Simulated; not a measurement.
**BaSi2: response to strain**

BaSi2 is deformed so: zz strain of -2 %. What stress and forces result, by LAPW, PAW and all-electron datasets made for the crystal?

Computed with an electronic-structure code (DFT LDA, scalar-relativistic, unless a step's input says otherwise).

## Step 1: Starting point

It takes space group P-3m1 (No. 164, trigonal). The conventional cell has a = 4.047 Å, b = 4.047 Å, c = 5.330 Å, α = 90.00°, β = 90.00°, γ = 120.00°. Ba (site symmetry -3m) is surrounded by 6 Si at 3.28 Å. Around Si (site symmetry 3m) lie 3 Si at 2.45 Å and 3 Ba at 3.28 Å.

Structure file:

```cif
data_structure
_symmetry_space_group_name_H-M 'P 1'
_symmetry_Int_Tables_number 1
_cell_length_a 4.0470
_cell_length_b 4.0470
_cell_length_c 5.3300
_cell_angle_alpha 90.000
_cell_angle_beta 90.000
_cell_angle_gamma 120.000
_cell_volume 75.60
loop_
_atom_site_label
_atom_site_type_symbol
_atom_site_fract_x
_atom_site_fract_y
_atom_site_fract_z
_atom_site_occupancy
Ba1 Ba 0.00000 0.00000 0.00000 1
Si1 Si 0.33333 0.66667 0.43200 1
Si2 Si 0.66667 0.33333 0.56800 1
```

Atoms are numbered in the order of the input: Ba1, Si2, Si3.

## Step 2: The deformed structure

Space group P-3m1 before, P-3m1 after.

## Step 3: LAPW, all electrons

The input, input.yaml:

```yaml
crystal:
  lattice:
    - [4.0469979176, 0.0, 0.0]
    - [-2.0234989588, 3.5048030057, 0.0]
    - [0.0, 0.0, 5.2234]
  atoms:
    - { symbol: Ba, position: [0.0, 0.0, 0.0] }
    - { symbol: Si, position: [0.3333333333, 0.6666666667, 0.432] }
    - { symbol: Si, position: [0.6666666667, 0.3333333333, 0.568] }
kpoints:
  mp_grid: { grid: [12, 12, 8] }
  band_path:
    path:
      - [0.0, 0.0, 0.0]
      - [0.5, 0.0, 0.0]
      - [0.3333333333, 0.3333333333, 0.0]
      - [0.0, 0.0, 0.0]
      - [0.0, 0.0, 0.5]
      - [0.5, 0.0, 0.5]
      - [0.3333333333, 0.3333333333, 0.5]
      - [0.0, 0.0, 0.5]
      - [0.5, 0.0, 0.5]
    npoints: 5
scf:
  occupations: { method: fermi_dirac, width: 0.08 }
hamiltonian:
  xc: lda
  pseudopotentials: { kind: all_electron, lapw: { basis_error: 0.001 } }
output:
  forces: true
  stress: true
  eigenvalues: true
```

Run with:

```console
dft run input.yaml --threads 1 --pin off --max-ram 4096MiB --backend cpu --events-out ev --progress --plain --runs-dir out
```

Standard output (excerpt; [...] marks lines left out):

```text
LAPW: plane waves up to 7.166 Å⁻¹, error target 1.0e-3 eV per atom; small_component_spin mean_spin; Si in spheres of 1.221 Å, 12 of its electrons in bands, Dirac shells []; Ba in spheres of 1.457 Å, 28 of its electrons in bands, Dirac shells []
[...]
Pseudopotentials: kind: all_electron
Pseudopotential: Ba, LAPW, valence charge 28, Koelling and Harmon's equation, gaussian nucleus
Pseudopotential: Si, LAPW, valence charge 12, Koelling and Harmon's equation, gaussian nucleus
Functional definition: SPW92
[...]
Crystal: 3 atoms, lattice volume = 74.088 Å³
Basis set: ecut = 195.65405289572644 eV, 449 PW (Γ), exchange–correlation at level 2
Bands: 32, of which v1, the nominal top of the filled ones, is band 26 counted from 1 (25 counted from 0)
Symmetry: 12 space group operations
Space group: P-3m1 (ITA 164), of the structure as read, at distance tolerance 4.2e-5 Å
k-points: 131 of 1152
[...]
SCF iter   1: F=—  HF=-236934.389115 eV  |F-HF|=—  |Δ(HF+E_count)|=         —  Δρ=2.27e-2  dr2=4.98e-1  ethr=9.56e-4  ⟨swp⟩=2.1  Hψ=28255  notcnv=0
[...]
the basis was enlarged: its passes take 72.6 KiB over the memory plan, 1 of 1 planned eigensolver slots
[...]
SCF iter   9: F=-236934.230616 eV  HF=-236934.230616 eV  |F-HF|=5.24e-8  |Δ(HF+E_count)|=   9.52e-8  Δρ=6.01e-6  dr2=7.17e-8  ethr=1.09e-9  ⟨swp⟩=2.4  Hψ=12566  notcnv=0
[...]
NSCF: frozen V_eff on 41 k-points
SCF converged after 9 iterations
Free energy (F): -236934.230616 eV
[...]
E sigma→0 (E₀):  -236934.221143 eV
Entropy (-TS):   -0.018946 eV (-6.315 meV/atom)
Fermi energy:    11.042306 eV
[...]
--- Forces (eV/Å), atoms counted from 1 ---
  atom   1  Ba     0.00000000    -0.00000000     0.00000000
  atom   2  Si     0.00000000    -0.00000000     0.18705414
  atom   3  Si     0.00000000     0.00000000    -0.18705414
[...]
--- Stress (GPa, compression-positive) ---
       -1.960419       0.000000       0.000000
        0.000000      -1.960419       0.000000
        0.000000       0.000000      -1.232143
  P = ⅓ Tr σ = -1.7177 GPa (-17.177 kbar)
--- Band table (eV; the first three rows and the last of 131) ---
[...]
```

It took 50 s on 1 thread of Arm Neoverse V1, shared host; peak memory 0.55 GiB.

In short: pressure -1.72 GPa; no gap; largest force 0.187 eV/Å.

## Step 4: PAW with frozen cores

The input, input.yaml:

```yaml
crystal:
  lattice:
    - [4.0469979176, 0.0, 0.0]
    - [-2.0234989588, 3.5048030057, 0.0]
    - [0.0, 0.0, 5.2234]
  atoms:
    - { symbol: Ba, position: [0.0, 0.0, 0.0] }
    - { symbol: Si, position: [0.3333333333, 0.6666666667, 0.432] }
    - { symbol: Si, position: [0.6666666667, 0.3333333333, 0.568] }
kpoints:
  mp_grid: { grid: [12, 12, 8] }
scf:
  occupations: { method: fermi_dirac, width: 0.08 }
hamiltonian:
  xc: lda
  pseudopotentials: { kind: paw }
output:
  forces: true
  stress: true
  eigenvalues: true
  efg: { contact_densities: true }
```

Run with:

```console
dft run input.yaml --threads 1 --pin off --max-ram 4096MiB --backend cpu --events-out ev --progress --plain --runs-dir out
```

Standard output:

```text
Ba: output.efg is read without spin–orbit coupling, which moves field gradients at and beside such atoms by some per cent and up to a factor of two; PAW files take it under magnetization.noncollinear and magnetization.spin_orbit
Engine: dft
Pseudopotentials: kind: paw
Pseudopotential: Ba, paw, valence charge 10, recommended cutoff 420 eV (normal)
Pseudopotential: Si, paw, valence charge 4, recommended cutoff 420 eV (normal)
[... 1 set-up line as earlier in the session ...]
  exchange = slater_x
  correlation = pw_c
Crystal: 3 atoms, lattice volume = 74.088 Å³
Basis set: ecut = 420 eV, 1433 PW (Γ)
Bands: 13, of which v1, the nominal top of the filled ones, is band 9 counted from 1 (8 counted from 0)
[... 2 set-up lines as earlier in the session ...]
k-points: 131 of 1152
Non-local potential: Ba, projectors of the file, l = 0: 3, l = 1: 2, l = 2: 2, l = 3: 2
Non-local potential: Si, projectors of the file, l = 0: 2, l = 1: 2, l = 2: 2
PAW form: soft (Blöchl's): semilocal exchange-correlation on the pseudo side does not see the compensation charge
PAW frozen core: Ba, regenerated for the run's functional, and the local potential with it (the file was generated under x = pbe(κ = 0.804, μ = 0.2195149727645171), c = pbe(β = 0.06672455060314922))
PAW frozen core: Si, regenerated for the run's functional, and the local potential with it (the file was generated under x = pbe(κ = 0.804, μ = 0.2195149727645171), c = pbe(β = 0.06672455060314922))
PAW one-centre angular grid: Ba, 194 points (default); XC on 64 Gauss nodes
PAW one-centre angular grid: Si, 110 points (default); XC on 64 Gauss nodes
Initial density: superposition of atomic densities (neutral atoms: chi_scale 0, normalization atom), corrected by the library's trained network
Initial wavefunctions: pseudopotential atomic-orbital guess
Functional: x = slater, c = lda
SCF iter   1: F=—  HF=-6998.240903 eV  |F-HF|=—  |Δ(HF+E_count)|=         —  Δρ=4.30e-3  dr2=1.82e-2  ethr=1.77e-3  ⟨swp⟩=7.0  Hψ=12406  notcnv=0
preconditioner: auto → none  [metal: Δε(μ)=0.026 eV  Ē_g=9.873 eV  σ=0.080 eV  W_gap=0.08  n_scr=8 (ndim 8)  ℏωp=17.3 eV  f_vac=0.000  D(μ)=0.85/eV (n_scr^D=2)  sad-step TF]
SCF iter   2: F=—  HF=-6998.237642 eV  |F-HF|=—  |Δ(HF+E_count)|=   3.26e-3  Δρ=2.58e-3  dr2=7.79e-3  ethr=1.01e-4  ⟨swp⟩=1.3  Hψ=2789  notcnv=0
SCF iter   3: F=—  HF=-6998.236059 eV  |F-HF|=—  |Δ(HF+E_count)|=   1.58e-3  Δρ=5.69e-4  dr2=8.99e-4  ethr=4.33e-5  ⟨swp⟩=2.1  Hψ=2460  notcnv=0
SCF iter   4: F=—  HF=-6998.235789 eV  |F-HF|=—  |Δ(HF+E_count)|=   2.70e-4  Δρ=1.35e-4  dr2=2.01e-5  ethr=5.00e-6  ⟨swp⟩=2.1  Hψ=2230  notcnv=0
SCF iter   5: F=—  HF=-6998.235782 eV  |F-HF|=—  |Δ(HF+E_count)|=   6.88e-6  Δρ=4.41e-5  dr2=1.45e-6  ethr=1.12e-7  ⟨swp⟩=2.0  Hψ=2827  notcnv=0
SCF iter   6: F=-6998.235782 eV  HF=-6998.235782 eV  |F-HF|=2.61e-8  |Δ(HF+E_count)|=   4.10e-7  Δρ=9.83e-6  dr2=4.51e-8  ethr=5.56e-10  ⟨swp⟩=4.7  Hψ=9707  notcnv=0
SCF 1 converged in 6 iterations: F = -6998.235782 eV  dr2 = 4.51e-8
SCF converged after 6 iterations
Free energy (F): -6998.235782 eV
Harris-Foulkes:  -6998.235782 eV  (|F-HF|=2.61e-8)
Internal energy: -6998.216741 eV  (E = F + TS)
E sigma→0 (E₀):  -6998.226262 eV
Entropy (-TS):   -0.019041 eV (-6.347 meV/atom)
Fermi energy:    8.806582 eV
--- Per-component energies (eV) ---
  E_band       = -18.527438
  E_kinetic    = 250.500295
  E_local      = -285.701164  (includes V_loc(G=0)·N_el)
  E_nonlocal   = 113.885509
  E_hartree    = 89.193606
  E_xc         = -277.566511
  E_vxc        = -231.531142  (∫ρ·V_xc dr)
  E_paw        = -6029.658412  (= ΣΔE_a)
  E_vpaw       = -44.070473  (= ΣTr[D̂ρ^β])
  E_aug_tail   = 0.000010  (compensation charges beyond the density's cutoff)
  E_ewald      = -859.321251
  E_core_change = 0.451177  (= ΣΔE_core)
  E_smearing   = -0.019041  (= −TS)
  E_closure    = 0.000000  (closes the sum)
  Σ components = -6998.235782   (vs F -6998.235782, Δ=0.00e0)
--- Forces (eV/Å), atoms counted from 1 ---
  atom   1  Ba     0.00000000     0.00000000     0.00000000
  atom   2  Si     0.00000000    -0.00000000     0.18946849
  atom   3  Si    -0.00000000     0.00000000    -0.18946849
  max |Σ_I F_I| component: 1.85e-17 eV/Å
--- Stress (GPa, compression-positive) ---
       -1.956002      -0.000000       0.000000
        0.000000      -1.956002       0.000000
        0.000000       0.000000      -1.227194
  P = ⅓ Tr σ = -1.7131 GPa (-17.131 kbar)
--- PAW observables at the nuclei: V_zz in 10²¹ V/m², potentials from the cell's mean, atoms counted from 1 ---
  atom   1  Ba V_zz =    +0.701279   η = 0.0000   by run symmetry: allowed
            electrostatic potential = -9624.026537 V   contact ρ = 2057504.086084 e/Å³
  atom   2  Si V_zz =    -2.297194   η = 0.0000   by run symmetry: allowed
            electrostatic potential = -1361.927464 V   contact ρ = 12694.790014 e/Å³
  atom   3  Si V_zz =    -2.297194   η = 0.0000   by run symmetry: allowed
            electrostatic potential = -1361.927464 V   contact ρ = 12694.790014 e/Å³
--- Band table (eV; the first three rows and the last of 131) ---
  k-point 0: bands = ["-18.8861", "-4.3890", "-3.6758", "-3.6758", "-2.0988", "5.9884", "7.0477", "7.0477", "7.6362", "9.1039", "10.8226", "10.8226", "12.3042"]
  k-point 1: bands = ["-18.8854", "-4.4884", "-3.6744", "-3.6744", "-1.9213", "5.6055", "7.0788", "7.0788", "7.9903", "9.1436", "10.5460", "10.5460", "12.0771"]
  k-point 2: bands = ["-18.8839", "-4.6895", "-3.6711", "-3.6711", "-1.5149", "4.9217", "7.1591", "7.1591", "8.6172", "9.2849", "10.0873", "10.0873", "11.5974"]
  k-point 130: bands = ["-18.7675", "-4.3796", "-4.3796", "-4.2255", "0.7010", "0.7010", "4.9204", "7.4737", "7.4737", "10.7299", "12.0224", "12.0224", "12.9386"]
```

Wall time 10 s (1 thread of Arm Neoverse V1, shared host); peak memory 0.45 GiB.

This run gives: pressure -1.71 GPa; no gap; largest force 0.189 eV/Å; Vzz Ba1 0.70 (η = 0.00), Si2 -2.30 (η = 0.00) (10²¹ V/m²).

## Step 5: Datasets made for this crystal

Edit input.yaml of step 4 so:

```diff
@@ -15,3 +15,3 @@
   xc: lda
-  pseudopotentials: { kind: paw }
+  pseudopotentials: { kind: all_electron, datasets: crystal }
 output:
```

Run with:

```console
dft run input.yaml --threads 1 --pin off --max-ram 4096MiB --backend cpu --events-out ev --progress --plain --runs-dir out
```

Standard output:

```text
hamiltonian.pseudopotentials.datasets: crystal makes datasets for this crystal and solves the spheres of its atoms anew in each pass: cutoff 220.0 eV, the density's 880.0 eV; for an error of 0.50 meV an atom under PBE, 1.5 meV for the cell; an energy difference from a run of another recipe may be off by several times the error for the cell, under r2SCAN by more, where some 0.1 meV an atom stays at smaller errors; Si in spheres of 1.217 Å, 4 of its electrons in bands; Ba in spheres of 1.376 Å, 10 of its electrons in bands
band count auto-derived: 14 (N_el = 18.0; filled up to band 9; 13 by the electrons, moments and atoms)
Ba: output.efg is read without spin–orbit coupling, which moves field gradients at and beside such atoms by some per cent and up to a factor of two; PAW files take it under magnetization.noncollinear and magnetization.spin_orbit
[... 2 set-up lines as earlier in the session ...]
Pseudopotential: Ba, paw, valence charge 10, recommended cutoff 220 eV (normal), Koelling and Harmon's equation, gaussian nucleus
Pseudopotential: Si, paw, valence charge 4, recommended cutoff 220 eV (normal), Koelling and Harmon's equation, gaussian nucleus
[... 3 set-up lines as earlier in the session ...]
Crystal: 3 atoms, lattice volume = 74.088 Å³
Basis set: ecut = 220 eV, 541 PW (Γ)
Bands: 14, of which v1, the nominal top of the filled ones, is band 9 counted from 1 (8 counted from 0)
[... 2 set-up lines as earlier in the session ...]
k-points: 131 of 1152
Non-local potential: Ba, projectors of the file, l = 0: 2, l = 1: 2, l = 2: 2, l = 3: 2
Non-local potential: Si, projectors of the file, l = 0: 1, l = 1: 1
[... 1 set-up line as earlier in the session ...]
PAW one-centre angular grid: Ba, 194 points (default); XC on its mesh's 1851 points in the sphere
PAW one-centre angular grid: Si, 110 points (default); XC on its mesh's 1961 points in the sphere
Initial density: superposition of atomic densities (neutral atoms: chi_scale 0, normalization atom)
[... 2 set-up lines as earlier in the session ...]
iter 1 solved again at ethr=3.31e-3 eV; its pass at ethr=1.00e-1 eV (dr2=5.96e-1 eV) is discarded
SCF iter   1: F=—  HF=-236934.362346 eV  |F-HF|=—  |Δ(HF+E_count)|=         —  Δρ=2.57e-2  dr2=5.90e-1  ethr=3.31e-3  ⟨swp⟩=4.5  Hψ=12462  notcnv=0
preconditioner: auto → none  [metal: Δε(μ)=0.029 eV  Ē_g=10.262 eV  σ=0.080 eV  W_gap=0.09  n_scr=8 (ndim 8)  ℏωp=17.3 eV  f_vac=0.003  D(μ)=0.80/eV (n_scr^D=2)  sad-step TF]
SCF iter   2: F=—  HF=-236934.276011 eV  |F-HF|=—  |Δ(HF+E_count)|=   8.63e-2  Δρ=1.54e-2  dr2=2.18e-1  ethr=3.28e-3  ⟨swp⟩=2.0  Hψ=3670  notcnv=0  defer=2
iter 3 solved again at ethr=1.96e-5 eV; its pass at ethr=1.21e-3 eV (dr2=3.54e-3 eV) is discarded
SCF iter   3: F=—  HF=-236934.233225 eV  |F-HF|=—  |Δ(HF+E_count)|=   4.28e-2  Δρ=2.07e-3  dr2=3.94e-3  ethr=1.96e-5  ⟨swp⟩=3.7  Hψ=10089  notcnv=0  defer=4
SCF iter   4: F=—  HF=-236934.231843 eV  |F-HF|=—  |Δ(HF+E_count)|=   1.38e-3  Δρ=5.80e-4  dr2=5.08e-4  ethr=1.96e-5  ⟨swp⟩=3.3  Hψ=3911  notcnv=0  defer=4
SCF iter   5: F=—  HF=-236934.231796 eV  |F-HF|=—  |Δ(HF+E_count)|=   4.71e-5  Δρ=2.97e-4  dr2=2.92e-4  ethr=2.82e-6  ⟨swp⟩=3.4  Hψ=5140  notcnv=0  defer=4
SCF iter   6: F=—  HF=-236934.231709 eV  |F-HF|=—  |Δ(HF+E_count)|=   8.75e-5  Δρ=8.83e-5  dr2=1.02e-5  ethr=1.62e-6  ⟨swp⟩=3.0  Hψ=3522  notcnv=0  defer=4
SCF iter   7: F=—  HF=-236934.231716 eV  |F-HF|=—  |Δ(HF+E_count)|=   7.26e-6  Δρ=1.90e-5  dr2=1.79e-7  ethr=5.67e-8  ⟨swp⟩=4.1  Hψ=4594  notcnv=0  defer=3
SCF iter   8: F=-236934.231716 eV  HF=-236934.231716 eV  |F-HF|=1.28e-9  |Δ(HF+E_count)|=   1.65e-8  Δρ=5.70e-6  dr2=1.65e-8  ethr=9.92e-10  ⟨swp⟩=3.5  Hψ=4044  notcnv=0  defer=2
SCF 1 converged in 8 iterations: F = -236934.231715 eV  dr2 = 1.65e-8
  Residual-converged pass: ⟨swp⟩=4.6  Hψ=5497  notcnv=0  max |occ|·‖R‖ = 6.4e-6 eV (tolerance 6.5e-6 eV)  dr2=1.83e-8  dr2_onsite=2.01e-8  max |Δocc| = 1.6e-8
SCF converged after 8 iterations
Free energy (F): -236934.231715 eV
Harris-Foulkes:  -236934.231715 eV  (|F-HF|=1.28e-9)
Internal energy: -236934.212767 eV  (E = F + TS)
E sigma→0 (E₀):  -236934.222241 eV
Entropy (-TS):   -0.018948 eV (-6.316 meV/atom)
Past the cutoff: the bands carry plane waves up to 1.75 times it, of which those up to 1.5 times it add -0.000133 eV an atom, each by itself; the spheres take 0.000042 eV an atom off the energy for waves past 1.75 times it
By the cutoff:   a pressure is off by up to 0.004 GPa (1.2 times the spheres' own share and the shells' term, over an atom's volume, and 0.004 GPa: a bound that held against runs at twice the plane waves)
Past the cutoffs: a stress includes 0.0001 GPa for waves and charges beyond them, in addition to the slope of what the spheres take
In the spheres:  the bands' charges fall short by 2.3e-6 e at most (sound up to 1e-3)
Fermi energy:    11.042245 eV
--- Per-component energies (eV) ---
  The terms above E_closure are by the made datasets' own strengths, without shells solved beside the bands.
--- Forces (eV/Å), atoms counted from 1 ---
  atom   1  Ba    -0.00000000     0.00000000     0.00000000
  atom   2  Si     0.00000000    -0.00000000     0.18702257
  atom   3  Si     0.00000000     0.00000000    -0.18702257
  max |Σ_I F_I| component: 9.25e-18 eV/Å
--- Stress (GPa, compression-positive) ---
       -1.966058      -0.000000       0.000000
        0.000000      -1.966058       0.000000
        0.000000       0.000000      -1.237224
  P = ⅓ Tr σ = -1.7231 GPa (-17.231 kbar)
--- PAW observables at the nuclei: V_zz in 10²¹ V/m², potentials from the cell's mean, atoms counted from 1 ---
  atom   1  Ba V_zz =    +0.713783   η = 0.0000   by run symmetry: allowed
            electrostatic potential = -9619.029213 V   contact ρ = 2057090.277811 e/Å³
  atom   2  Si V_zz =    -2.361289   η = 0.0000   by run symmetry: allowed
            electrostatic potential = -1358.726545 V   contact ρ = 12703.601089 e/Å³
  atom   3  Si V_zz =    -2.361289   η = 0.0000   by run symmetry: allowed
            electrostatic potential = -1358.726545 V   contact ρ = 12703.601089 e/Å³
--- Band table (eV; the first three rows and the last of 131) ---
  k-point 0: bands = ["-16.6503", "-2.1538", "-1.4409", "-1.4409", "0.1398", "8.2173", "9.2849", "9.2849", "9.8716", "11.3489", "13.0603", "13.0603"]
  k-point 1: bands = ["-16.6496", "-2.2530", "-1.4395", "-1.4395", "0.3172", "7.8355", "9.3159", "9.3159", "10.2248", "11.3883", "12.7834", "12.7834"]
  k-point 2: bands = ["-16.6480", "-2.4539", "-1.4362", "-1.4362", "0.7235", "7.1525", "9.3964", "9.3964", "10.8523", "11.5284", "12.3243", "12.3243"]
  k-point 130: bands = ["-16.5317", "-2.1448", "-2.1448", "-1.9901", "2.9390", "2.9390", "7.1575", "9.7066", "9.7066", "12.9659", "14.2599", "14.2599"]
```

Run time: 17 s. Hardware: 1 thread of Arm Neoverse V1, shared host; peak memory 0.58 GiB.

This run gives: pressure -1.72 GPa; no gap; largest force 0.187 eV/Å; Vzz Ba1 0.71 (η = 0.00), Si2 -2.36 (η = 0.00) (10²¹ V/m²).

## Step 6: Side by side

Stress (GPa, compression positive):

| method | xx | yy | zz | yz | xz | xy |
| --- | --- | --- | --- | --- | --- | --- |
| LAPW | -1.96 | -1.96 | -1.23 | 0.00 | 0.00 | 0.00 |
| PAW | -1.96 | -1.96 | -1.23 | 0.00 | 0.00 | 0.00 |
| crystal datasets | -1.97 | -1.97 | -1.24 | 0.00 | 0.00 | 0.00 |

Forces (eV/Å):

| atom | LAPW x | LAPW y | LAPW z | PAW x | PAW y | PAW z | crystal datasets x | crystal datasets y | crystal datasets z |
| --- | --- | --- | --- | --- | --- | --- | --- | --- | --- |
| Ba1 | 0.000 | 0.000 | 0.000 | 0.000 | 0.000 | 0.000 | 0.000 | 0.000 | 0.000 |
| Si2 | 0.000 | 0.000 | 0.187 | 0.000 | 0.000 | 0.189 | 0.000 | 0.000 | 0.187 |
| Si3 | 0.000 | 0.000 | -0.187 | 0.000 | 0.000 | -0.189 | 0.000 | 0.000 | -0.187 |

| method | pressure (GPa) | largest force (eV/Å) | Vzz Ba1 (10²¹ V/m²) | Vzz Si2 (10²¹ V/m²) | SCF cycles, all passes |
| --- | --- | --- | --- | --- | --- |
| LAPW | -1.72 | 0.187 | – | – | 9 |
| PAW | -1.71 | 0.189 | 0.70 | -2.30 | 6 |
| crystal datasets | -1.72 | 0.187 | 0.71 | -2.36 | 8 |

## Step 7: Results

```
                                 quantity                                              value
                                 pressure  LAPW -1.72, PAW -1.71, crystal datasets -1.72 GPa
largest shear or deviatoric stress (LAPW)                                           0.49 GPa
```

The largest part of the stress beyond the pressure is 0.49 GPa in size, in the zz component; the atoms are carried along and not relaxed. No run of the undeformed cell stands beside it, so the pressure holds what the given cell had before the change. PAW: stress within 0.01 GPa of LAPW, forces within 2 meV/Å. Crystal datasets: stress within 0.01 GPa of LAPW, forces within 1 meV/Å. Spin-orbit coupling is left out, though the cell holds Ba; in elements this heavy it can shift bands and gaps by tenths of an eV.
